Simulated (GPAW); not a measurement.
# InAs (P6_3mc) in GPAW: settings compared

Aim: see how the results for InAs move with the level of theory and the settings. Levels: PBE, RPBE. Tasks: equation of state, band structure, elastic constants.

Everything below comes from runs of GPAW 26.7.0. Logs are shortened: lines on timing, memory, paths and dates and some standing lists are left out, and cuts for length are marked. The log counts tension as positive stress, the text compression.

## 1. The structure

The structure is hexagonal, space group P6_3mc (No. 186). Conventional cell: a = 4.311 Å, b = 4.311 Å, c = 7.089 Å, α = 90.00°, β = 90.00°, γ = 120.00°. In (site symmetry 3m) is surrounded by 4 As at 2.64 to 2.65 Å. As (site symmetry 3m) has 4 In at 2.64 to 2.65 Å as nearest neighbours.

Measurements of this composition are mostly on another form, of space group No. 216.

## 2. Equation of state, PBE

run.py

```python
from ase.eos import EquationOfState
from ase.io import Trajectory, read
from ase.units import GPa
from gpaw import GPAW

atoms = read('InAs.cif')

traj = Trajectory('eos.traj', 'w')
volumes, energies = [], []
for x in [0.94, 0.96, 0.98, 1.0, 1.02, 1.04, 1.06]:
    a = atoms.copy()
    a.set_cell(atoms.cell * x**(1 / 3), scale_atoms=True)
    calc = GPAW(mode='lcao',
                h=0.18,
                basis='dzp',
                xc='PBE',
                kpts={'size': (5, 5, 3), 'gamma': True},
                occupations={'name': 'fermi-dirac', 'width': 0.05},
                convergence={'density': 1e-05, 'energy': 1e-05},
                maxiter=150,
                txt=f'eos-{x:.2f}.txt')
    a.calc = calc
    energies.append(a.get_potential_energy(force_consistent=True))
    volumes.append(a.get_volume())
    calc.write(f'eos-{x:.2f}.gpw')
    traj.write(a)
    print(f'{x:.2f} {volumes[-1]:10.4f} A^3 {energies[-1]:14.6f} eV', flush=True)

v0, e0, B = EquationOfState(volumes, energies, eos='birchmurnaghan').fit()
print(f'V0 = {v0:.4f} A^3, E0 = {e0:.6f} eV, B0 = {B / GPa:.2f} GPa')
```

InAs.cif

```cif
data_InAs
_cell_length_a 4.31139970
_cell_length_b 4.31139970
_cell_length_c 7.08878558
_cell_angle_alpha 90.00000000
_cell_angle_beta 90.00000000
_cell_angle_gamma 120.00000000
_space_group_name_H-M_alt 'P1'
_space_group_name_Hall 'P 1'
_space_group_IT_number 1
loop_
_space_group_symop_operation_xyz
'x,y,z'
loop_
_atom_site_label
_atom_site_type_symbol
_atom_site_symmetry_multiplicity
_atom_site_Wyckoff_symbol
_atom_site_fract_x
_atom_site_fract_y
_atom_site_fract_z
_atom_site_occupancy
In1 In 1 a 0.3333333333 0.6666666667 0.0005881400 1
In2 In 1 a 0.6666666667 0.3333333333 0.5005881400 1
As1 As 1 a 0.3333333333 0.6666666667 0.3749118600 1
As2 As 1 a 0.6666666667 0.3333333333 0.8749118600 1
```

Potentials or basis: GPAW PAW data sets (gpaw-data 1.2.1), lcao:dzp.

Run with:

```
> OMP_NUM_THREADS=1 python run.py
```

Log:

```text
__  _  _
 | _ |_)|_||  |
 |__||  | ||/\| - 26.7.0

Input parameters:
  mode=LCAO(),
  basis={'default': 'dzp'},
  convergence={'density': 1e-05, 'energy': 1e-05},
  h=0.18,
  kpts=MonkhorstPack(size=(5, 5, 3), gamma=True),
  maxiter=150,
  occupations=Occupations(name='fermi-dirac', width=0.05),
  xc=XC(name='PBE')

            As

            In
        As

        In

Atoms  # Å, Bohr magnetons
|   | symbol |         x |        y |        z |    initial magnetic moments |
|---|--------|-----------|----------|----------|-----------------------------|
| 0 |     In | -0.000000 | 2.438374 | 0.004084 | ( 0.0000,  0.0000,  0.0000) |
| 1 |     In |  2.111694 | 1.219187 | 3.476122 | ( 0.0000,  0.0000,  0.0000) |
| 2 |     As | -0.000000 | 2.438374 | 2.603416 | ( 0.0000,  0.0000,  0.0000) |
| 3 |     As |  2.111694 | 1.219187 | 6.075454 | ( 0.0000,  0.0000,  0.0000) |

Unit cell  # Å
| periodic |         x |        y |        z |  lengths |     angles |
|----------|-----------|----------|----------|----------|------------|
|      yes |  4.223387 | 0.000000 | 0.000000 | 4.223387 |  90.000000 |
|      yes | -2.111694 | 3.657561 | 0.000000 | 4.223387 |  90.000000 |
|      yes |  0.000000 | 0.000000 | 6.944076 | 6.944076 | 120.000000 |

Number of symmetries: 6
Symmetry operations  # r_c * U_cc + t_c -> r_c
|   | kind |            matrix            |
|---|------|------------------------------|
| 0 |  σ   |  1, 1, 0,  0,-1, 0,  0, 0, 1 |
| 1 |  E   |  1, 0, 0,  0, 1, 0,  0, 0, 1 |
| 2 |  C3  |  0, 1, 0, -1,-1, 0,  0, 0, 1 |
| 3 |  σ   |  0,-1, 0, -1, 0, 0,  0, 0, 1 |
| 4 |  σ   | -1, 0, 0,  1, 1, 0,  0, 0, 1 |
| 5 |  C3  | -1,-1, 0,  1, 0, 0,  0, 0, 1 |

BZ-sampling:
  Number of BZ points: 75
  Number of IBZ points: 12

  Monkhorst-Pack size: [5, 5, 3]
  Monkhorst-Pack shift: [0, 0, 0]

K-points  # in reciprocal-cell coordinates
|     |                                coordinates |     weight |
|-----|--------------------------------------------|------------|
|   0 | (  0.00000000,   0.00000000,   0.00000000) | 0.01333333 |
|   1 | (  0.00000000,   0.00000000,   0.33333333) | 0.02666667 |
|   2 | (  0.20000000,   0.00000000,  -0.33333333) | 0.08000000 |
|   3 | (  0.20000000,   0.00000000,   0.00000000) | 0.08000000 |
|   4 | (  0.20000000,   0.00000000,   0.33333333) | 0.08000000 |
|   5 | (  0.40000000,  -0.20000000,   0.00000000) | 0.08000000 |
|   6 | (  0.40000000,  -0.20000000,   0.33333333) | 0.16000000 |
|   7 | (  0.40000000,   0.00000000,  -0.33333333) | 0.08000000 |
|   8 | (  0.40000000,   0.00000000,   0.00000000) | 0.08000000 |
|   9 | (  0.40000000,   0.00000000,   0.33333333) | 0.08000000 |
| ... |                                            |            |
|  11 | (  0.40000000,   0.40000000,   0.33333333) | 0.16000000 |

basis functions: 72
Spin-components: 1 (collinear spins)
Bands:           26
Projectors:      22
Spin-degeneracy: 2
Datatype:        <class 'complex'>

Parallelization:
  kpt:    1
  domain: 1
  band:   1

Density:
  Valence electrons: 36.0
  Components: 1
  Grid points: [20 20 40]
  Charge: 0.0  # |e|

Potential:
  Grid points: [20 20 40]

species:
  In:
    name:    Indium
    Z:       49.0
    valence: 13
    core:    36
    charge:  0.0  # [|e|]
    compensation charges:
[... 189 lines left out ...]
    |   4d | 10.000 |     -18.629 |    1.148 |
    |    s |        |      19.008 |    1.185 |
    |    p |        |      24.691 |    1.244 |
    |    d |        |       8.583 |    1.148 |

    LCAO basis set for In:
      Name: dzp
      File: <dir>
      Number of radial functions: 7
      Number of spherical harmonics: 23
        l=0, rc=7.7188 Bohr: 5s-sz confined orbital
        l=1, rc=10.7500 Bohr: 5p-sz confined orbital
        l=2, rc=4.4219 Bohr: 4d-sz confined orbital
        l=0, rc=4.5312 Bohr: 5s-dz split-valence wave
        l=1, rc=6.4688 Bohr: 5p-dz split-valence wave
        l=2, rc=2.7344 Bohr: 4d-dz split-valence wave
        l=2, rc=10.7500 Bohr: d-type Gaussian polarization
      Number of RI-basis functions 0

  As:
    name:    Arsenic
    Z:       33.0
    valence: 5
    core:    28
    charge:  0.0  # [|e|]
    compensation charges:
      type: gauss
      rc: 0.33  # [Å]
      lmax: 2
    cutoffs:
      filter: 1.87  # [Å]
      core: 2.96  # [Å]
    projectors
    | kind |    occ | energy [eV] | rcut [Å] |
    |------|--------|-------------|----------|
    |   4s |  2.000 |     -14.487 |    1.058 |
    |   4p |  3.000 |      -5.196 |    1.058 |
    |    s |        |      12.725 |    1.058 |
    |    p |        |      22.016 |    1.058 |
    |    d |        |       0.000 |    1.058 |

    LCAO basis set for As:
      Name: dzp
      File: <dir>
      Number of radial functions: 5
      Number of spherical harmonics: 13
        l=0, rc=6.1250 Bohr: 4s-sz confined orbital
        l=1, rc=7.9531 Bohr: 4p-sz confined orbital
        l=0, rc=3.4219 Bohr: 4s-dz split-valence wave
        l=1, rc=4.6094 Bohr: 4p-dz split-valence wave
        l=2, rc=7.9531 Bohr: d-type Gaussian polarization
      Number of RI-basis functions 0

Reference energy: -442956.786521  # eV

eigensolver:
  <gpaw.new.lcao.eigensolver.LCAOEigensolver object>
density mixing:
  MSR1-Mixer
  Pratt-step length: 0.05
  Maximum mixing coefficient: 0.75
  Old densities: 10
  SVD Regularization: 0.005
  Good broyden scale: 1.0
  Trust region scale: 1.0
  Backstep threshold: 4.0
  History deletion threshold: 6.0
  Fourier metric: weight=20.0, sigma=0.015

occupation numbers:
  Fermi-Dirac:
    width: 0.0500  # eV

FastPoissonSolver using
    Stencil: 8*3+1=25 point O(h^6) finite-difference Laplacian
    FFT axes: [np.int64(0), np.int64(1), np.int64(2)]
    FST axes: []

xc functional:
  name: PBE with 2 nearest neighbor stencil
interpolation: tri-quintic # 5. degree polynomial

convergence criteria:
- Maximum integral of absolute [dens]ity change: 1e-05 electrons / valence electron
- Maximum [total energy] change in last 3 cyles: 1e-05 eV / valence electron
- Maximum integral of absolute [eigenst]ate change: 4e-08 eV^2 / valence electron
maximum number of iterations: 150

SCF iterations
|iter     | |      energy | eigst |  dens |
|---------|-|-------------|-------|-------|
|iter:   1| |  -14.955462 |      c|       |
|iter:   2| |  -14.886167 |      c| -1.28 |
|iter:   3| |  -14.638457 |      c| -1.31 |
|iter:   4| |  -14.639340 |      c| -1.90 |
|iter:   5| |  -14.639159 |      c| -2.39 |
|iter:   6| |  -14.639160c|      c| -3.84 |
|iter:   7| |  -14.639161c|      c| -4.22 |
|iter:   8| |  -14.639161c|      c| -5.10c|

Converged in 8 steps
Energy contributions relative to reference atoms: (reference = -442956.786521)

Energy contributions:
  Kinetic:          50.479643
  Coulomb:         -44.399679
  Zero:              0.162628
  External:          0.000000
  Xc:              -20.880434
  Entropy:          -0.002638
  Spinorbit:         0.000000
  ----------------------------
  Free energy:     -14.640480
  Extrapolated:    -14.639161

dipole moment: (0.000000, -0.000000, -19.529243)  # |e|*Ang

Fermi level: 5.294
Eigenvalues  # (at kpt = [0.000, 0.000, 0.000])
| band index |      eig [eV] | occ [0-2] |
|------------|---------------|-----------|
|          0 |        -9.460 |     2.000 |
|        ... |               |           |
|         11 |        -5.322 |     2.000 |
|         12 |        -0.768 |     2.000 |
|         13 |         4.132 |     2.000 |
|         14 |         4.132 |     2.000 |
|         15 |         5.098 |     1.961 |
|         16 |         5.246 |     1.446 |
|         17 |         5.246 |     1.446 |
|         18 |         5.279 |     1.152 |
|         19 |         6.066 |     0.000 |
|         20 |         9.043 |     0.000 |
|         21 |         9.044 |     0.000 |
|         22 |         9.438 |     0.000 |
|         23 |        10.861 |     0.000 |
|         24 |        10.862 |     0.000 |
|         25 |        13.329 |     0.000 |

No gap
No difference between direct/indirect transitions
# Writing to eos-0.94.gpw (mode='')
```

eos-0.96.txt:

```text
SCF iterations
|iter     | |      energy | eigst |  dens |
|---------|-|-------------|-------|-------|
|iter:   1| |  -15.028070 |      c|       |
|iter:   2| |  -14.960417 |      c| -1.28 |
|iter:   3| |  -14.719948 |      c| -1.31 |
|iter:   4| |  -14.720718 |      c| -1.90 |
[... 31 lines left out ...]
|         14 |         3.937 |     2.000 |
|         15 |         4.848 |     1.957 |
|         16 |         4.962 |     1.641 |
|         17 |         5.017 |     1.206 |
|         18 |         5.017 |     1.206 |
|         19 |         5.798 |     0.000 |
|         20 |         8.808 |     0.000 |
|         21 |         8.809 |     0.000 |
|         22 |         9.189 |     0.000 |
|         23 |        10.594 |     0.000 |
|         24 |        10.595 |     0.000 |
|         25 |        13.019 |     0.000 |

No gap
No difference between direct/indirect transitions
# Writing to eos-0.96.gpw (mode='')
```

Run time: 3.2 min. Hardware: 1 thread of AMD EPYC 9R45 (Zen 5), shared host; peak memory 0.35 GiB.

Results:

```
Equilibrium volume                        : 29.76 Å³/atom
Bulk modulus at fixed shape and positions : 50 GPa
Pressure derivative of the bulk modulus   : 4.4
```

Energy against volume, from the lowest point:
```
volume (Å³/atom)  energy (meV/atom)
          26.817              54.36
          27.387              34.03
          27.958              18.90
          28.529               8.50
          29.099               2.35
          29.670               0.00
          30.240               1.10
```

Caveat: the cell was scaled at fixed shape and fractional positions, which overstates the stiffness of a crystal with free parameters, most of all of layers and chains; the basis of atomic orbitals isn't converged, which shifts pressures, moduli and gaps.

[end of part 1 of 2]
